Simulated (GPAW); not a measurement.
# PtSe2 (Sudovikovite) (P-3m1) in GPAW: notebook, part 2 of 2

GPAW 26.7.0.

### Step 5. Single point, PBE

Contents of run.py:

```python
from ase.dft.bandgap import bandgap
from ase.io import read, write
from ase.units import GPa
from gpaw import GPAW, PW

atoms = read('PtSe2.xyz')

calc = GPAW(mode=PW(900),
            xc='PBE',
            kpts={'size': (6, 6, 4), 'gamma': True},
            occupations={'name': 'fermi-dirac', 'width': 0.05},
            nbands=26,
            convergence={'density': 1e-05, 'energy': 1e-05},
            maxiter=80,
            txt='gpaw.txt')
atoms.calc = calc
energy = atoms.get_potential_energy()
forces = atoms.get_forces()
stress = atoms.get_stress()
calc.write('gs.gpw')
write('result.traj', atoms)
print(f'Energy: {energy:.6f} eV')
print('Forces (eV/A):')
print(forces.round(4))
print('Stress (GPa):', (stress / GPa).round(3))
print('Fermi level:', round(calc.get_fermi_level(), 4), 'eV')
print(f'Gap: {bandgap(calc)[0]:.4f} eV, direct: {bandgap(calc, direct=True)[0]:.4f} eV')
```

Contents of PtSe2.xyz:

```xyz
3
Lattice="3.7240000000 0.0000000000 0.0000000000 -1.8620000000 3.2250786037 0.0000000000 0.0000000000 0.0000000000 5.0620000000" Properties=species:S:1:pos:R:3 pbc="T T T"
Pt     0.0000000000      0.0000000000      0.0000000000
Se     1.8620000002      1.0750262011      3.7965000000
Se    -0.0000000002      2.1500524026      1.2655000000
```

Potentials or basis: GPAW PAW data sets (gpaw-data 1.2.1), pw.

Launch:

```bash
$ OMP_NUM_THREADS=1 python run.py
```

gpaw.txt:

```text
__  _  _
 | _ |_)|_||  |
 |__||  | ||/\| - 26.7.0

Input parameters:
  mode=PW(ecut=900.0000000000001),
  convergence={'density': 1e-05, 'energy': 1e-05},
  kpts=MonkhorstPack(size=(6, 6, 4), gamma=True),
  maxiter=80,
  nbands=26,
  occupations=Occupations(name='fermi-dirac', width=0.05),
  xc=XC(name='PBE')

Diagonalizing LCAO Hamiltonian
Converting LCAO to pw mode

            Se

        Se

       Pt

Atoms  # Å, Bohr magnetons
|   | symbol |         x |        y |        z |    initial magnetic moments |
|---|--------|-----------|----------|----------|-----------------------------|
| 0 |     Pt |  0.000000 | 0.000000 | 0.000000 | ( 0.0000,  0.0000,  0.0000) |
| 1 |     Se |  1.862000 | 1.075026 | 3.796500 | ( 0.0000,  0.0000,  0.0000) |
| 2 |     Se | -0.000000 | 2.150052 | 1.265500 | ( 0.0000,  0.0000,  0.0000) |

Unit cell  # Å
| periodic |         x |        y |        z |  lengths |     angles |
|----------|-----------|----------|----------|----------|------------|
|      yes |  3.724000 | 0.000000 | 0.000000 | 3.724000 |  90.000000 |
|      yes | -1.862000 | 3.225079 | 0.000000 | 3.724000 |  90.000000 |
|      yes |  0.000000 | 0.000000 | 5.062000 | 5.062000 | 120.000000 |

Number of symmetries: 12
Symmetry operations  # r_c * U_cc + t_c -> r_c
|    | kind |            matrix            |
|----|------|------------------------------|
|  0 |  σ   |  1, 1, 0,  0,-1, 0,  0, 0, 1 |
|  1 |  S6  |  1, 1, 0, -1, 0, 0,  0, 0,-1 |
|  2 |  E   |  1, 0, 0,  0, 1, 0,  0, 0, 1 |
|  3 |  C2  |  1, 0, 0, -1,-1, 0,  0, 0,-1 |
|  4 |  C2  |  0, 1, 0,  1, 0, 0,  0, 0,-1 |
|  5 |  C3  |  0, 1, 0, -1,-1, 0,  0, 0, 1 |
|  6 |  S6  |  0,-1, 0,  1, 1, 0,  0, 0,-1 |
|  7 |  σ   |  0,-1, 0, -1, 0, 0,  0, 0, 1 |
|  8 |  σ   | -1, 0, 0,  1, 1, 0,  0, 0, 1 |
|  9 |  i   | -1, 0, 0,  0,-1, 0,  0, 0,-1 |
| 10 |  C3  | -1,-1, 0,  1, 0, 0,  0, 0, 1 |
| 11 |  C2  | -1,-1, 0,  0, 1, 0,  0, 0,-1 |

BZ-sampling:
  Number of BZ points: 144
  Number of IBZ points: 24

  Monkhorst-Pack size: [6, 6, 4]
  Monkhorst-Pack shift: [0.08333333333333333, 0.08333333333333333, 0.125]

K-points  # in reciprocal-cell coordinates
|     |                                coordinates |     weight |
|-----|--------------------------------------------|------------|
|   0 | (  0.00000000,   0.00000000,   0.00000000) | 0.00694444 |
|   1 | (  0.00000000,   0.00000000,   0.25000000) | 0.01388889 |
|   2 | (  0.00000000,   0.00000000,   0.50000000) | 0.00694444 |
|   3 | (  0.16666667,   0.00000000,  -0.25000000) | 0.04166667 |
|   4 | (  0.16666667,   0.00000000,   0.00000000) | 0.04166667 |
|   5 | (  0.16666667,   0.00000000,   0.25000000) | 0.04166667 |
|   6 | (  0.16666667,   0.00000000,   0.50000000) | 0.04166667 |
|   7 | (  0.33333333,  -0.16666667,   0.00000000) | 0.04166667 |
|   8 | (  0.33333333,  -0.16666667,   0.25000000) | 0.08333333 |
|   9 | (  0.33333333,  -0.16666667,   0.50000000) | 0.04166667 |
| ... |                                            |            |
|  23 | (  0.50000000,   0.50000000,   0.50000000) | 0.02083333 |

Plane wave coefficients: 3744
Cutoff: 900.0000000000001 eV

Spin-components: 1 (collinear spins)
Bands:           26
Projectors:      16
Spin-degeneracy: 2
Datatype:        complex128

Parallelization:
  kpt:    1
  domain: 1
  band:   1

Density:
  Valence electrons: 28.0
  Components: 1
  Grid points: [27 27 36]
  Charge: 0.0  # |e|

Potential:
  Grid points: [27 27 36]

species:
  Pt:
    name:    Platinum
    Z:       78.0
    valence: 16
    core:    62
    charge:  0.0  # [|e|]
    compensation charges:
      type: gauss
      rc: 0.41  # [Å]
      lmax: 2
    cutoffs:
      filter: 2.26  # [Å]
      core: 2.26  # [Å]
    projectors
    | kind |    occ | energy [eV] | rcut [Å] |
    |------|--------|-------------|----------|
    |   6s |  1.000 |      -5.628 |    1.307 |
    |   5p |  6.000 |     -56.051 |    1.371 |
    |   6p |  0.000 |      -0.845 |    1.371 |
    |   5d |  9.000 |      -6.153 |    1.307 |
    |    s |        |      21.583 |    1.307 |
    |    d |        |      21.058 |    1.307 |

    Using partial waves for Pt as LCAO basis

  Se:
    name:    Selenium
    Z:       34.0
    valence: 6
    core:    28
    charge:  0.0  # [|e|]
    compensation charges:
      type: gauss
      rc: 0.27  # [Å]
      lmax: 2
    cutoffs:
      filter: 1.77  # [Å]
      core: 2.67  # [Å]
    projectors
    | kind |    occ | energy [eV] | rcut [Å] |
    |------|--------|-------------|----------|
    |   4s |  2.000 |     -17.277 |    0.847 |
    |   4p |  4.000 |      -6.512 |    1.005 |
    |    s |        |       9.935 |    0.847 |
    |    p |        |      20.699 |    1.005 |
    |    d |        |       0.000 |    0.847 |

    Using partial waves for Se as LCAO basis

Reference energy: -632582.427029  # eV

eigensolver:
  PPCG
  Converge bands: occupied
  niter=2

density mixing:
  MSR1-Mixer
  Pratt-step length: 0.05
  Maximum mixing coefficient: 0.75
  Old densities: 10
  SVD Regularization: 0.005
  Good broyden scale: 1.0
  Trust region scale: 1.0
  Backstep threshold: 4.0
  History deletion threshold: 6.0
  Fourier metric: weight=20.0, sigma=0.015

occupation numbers:
  Fermi-Dirac:
    width: 0.0500  # eV

poisson solver:
  ecut: 7200.000000000001  # eV

xc functional:
  name: PBE with 2 nearest neighbor stencil

convergence criteria:
- Maximum integral of absolute [dens]ity change: 1e-05 electrons / valence electron
- Maximum [total energy] change in last 3 cyles: 1e-05 eV / valence electron
- Maximum integral of absolute [eigenst]ate change: 4e-08 eV^2 / valence electron
maximum number of iterations: 80

SCF iterations
|iter     | |      energy | eigst |  dens |
|---------|-|-------------|-------|-------|
|iter:   1| |  -15.365937 | +0.18 |       |
|iter:   2| |  -15.027678 | -2.09 | -1.13 |
|iter:   3| |  -14.506796 | -1.89 | -1.20 |
|iter:   4| |  -14.485376 | -3.24 | -1.59 |
|iter:   5| |  -14.472420 | -3.30 | -1.84 |
|iter:   6| |  -14.472449 | -4.50 | -2.64 |
|iter:   7| |  -14.472521c| -5.03 | -3.16 |
|iter:   8| |  -14.472527c| -6.61 | -3.92 |
|iter:   9| |  -14.472528c| -7.69c| -4.52 |
|iter:  10| |  -14.472528c| -7.60c| -4.98 |
|iter:  11| |  -14.472528c| -8.47c| -6.01c|

Converged in 11 steps
Energy contributions relative to reference atoms: (reference = -632582.427029)

Energy contributions:
  Kinetic:          11.959365
  Coulomb:         -12.762266
  Zero:             -0.514084
  External:          0.000000
  Xc:              -13.151806
  Entropy:          -0.007473
  Spinorbit:         0.000000
  ----------------------------
  Free energy:     -14.476265
  Extrapolated:    -14.472528

dipole moment: (-6.413589, -11.108661, -17.435868)  # |e|*Ang

Fermi level: 8.366
Eigenvalues  # (at kpt = [0.000, 0.000, 0.000])
| band index |      eig [eV] | occ [0-2] |
|------------|---------------|-----------|
|          0 |       -45.526 |     2.000 |
|        ... |               |           |
|          5 |         1.186 |     2.000 |
|          6 |         1.901 |     2.000 |
|          7 |         1.901 |     2.000 |
|          8 |         4.336 |     2.000 |
|          9 |         4.336 |     2.000 |
|         10 |         5.791 |     2.000 |
|         11 |         7.308 |     2.000 |
|         12 |         7.308 |     2.000 |
|         13 |         8.773 |     0.001 |
|         14 |         9.819 |     0.000 |
|         15 |         9.819 |     0.000 |
|         16 |        11.993 |     0.000 |
|         17 |        12.617 |     0.000 |
|         18 |        15.694 |     0.000 |
|         19 |        15.694 |     0.000 |
|         20 |        20.227 |     0.000 |
|        ... |               |           |
|         25 |        21.027 |     0.000 |

No gap
No difference between direct/indirect transitions

Forces  # eV/Ang
|        x |       y |        z |
|----------|---------|----------|
|  0.00000 | 0.00000 |  0.00000 |  # Pt   0
| -0.00000 | 0.00000 | -0.61133 |  # Se   1
|  0.00000 | 0.00000 |  0.61133 |  # Se   2

Stress tensor  # eV/Ang^3
|         x |         y |         z |
|-----------|-----------|-----------|
| -0.050264 |  0.000000 |  0.000000 |
|  0.000000 | -0.050264 |  0.000000 |
|  0.000000 |  0.000000 | -0.038095 |

# Writing to gs.gpw (mode='')
```

What came out:

```yaml
Free_energy: -14.4763 eV
Pressure: 7.4 GPa
Largest_force: 0.611 eV/Å
Band_gap_on_the_k_mesh: none (metal or under the smearing width)
```

Forces in eV/Å, atoms in the order of the input:
```
Pt   0.000  0.000  0.000
Se   0.000  0.000 -0.611
Se   0.000  0.000  0.611
```

Stress tensor (GPa, compression positive):
```
8.05 0.00 0.00
0.00 8.05 0.00
0.00 0.00 6.10
```

Spin-orbit coupling is left out, which matters for the levels of Pt.

### Step 6. Overview

| task | level | potentials or basis | cell | cutoff (eV) | maxiter | optimizer | fmax | max steps | other keys | gap on the mesh (eV) | pressure (GPa) | relaxed volume (Å³/atom) | largest force (eV/Å) |
| --- | --- | --- | --- | --- | --- | --- | --- | --- | --- | --- | --- | --- | --- |
| relaxation of cell and atoms | mBEEF | GPAW PAW data sets (gpaw-data 1.2.1), pw | relaxed | 600 | 150 | BFGS | 0.02 eV/Å | 60 | - | 1.56 | 0.0 | 25.40 | 0.01 |
| relaxation of cell and atoms | RPBE+D3 | the program's PAW data sets (release 1.2.1) made for this functional, pw | relaxed | 600 | 150 | BFGS | 0.02 eV/Å | 40 | - | none | 0.1 | 19.99 | 0.01 |
| single point | PBE | GPAW PAW data sets (gpaw-data 1.2.1), pw | as given | 900 | 80 | - | - | - | several, not listed | none | 7.4 | - | 0.61 |

Alike in all rows: no spin polarisation; k mesh 6 × 6 × 4; smearing fermi-dirac 0.05 eV.

Caveats: the real-space grid changes only in steps as the cell moves (some runs); the volume moved by over 15 % at a fixed basis, so the end points are rough (some runs); the PAW data sets were made with another functional, which shifts forces and pressure a little (some runs); spin-orbit coupling is left out, which moves the levels of the heavy elements (some runs); the volume moved by +25 % from the deposited cell, more than functionals usually miss (some runs); pairwise dispersion overbinds metals, which lowers pressure and volume (some runs).

Absolute energies hang on the potentials; compare differences alone.
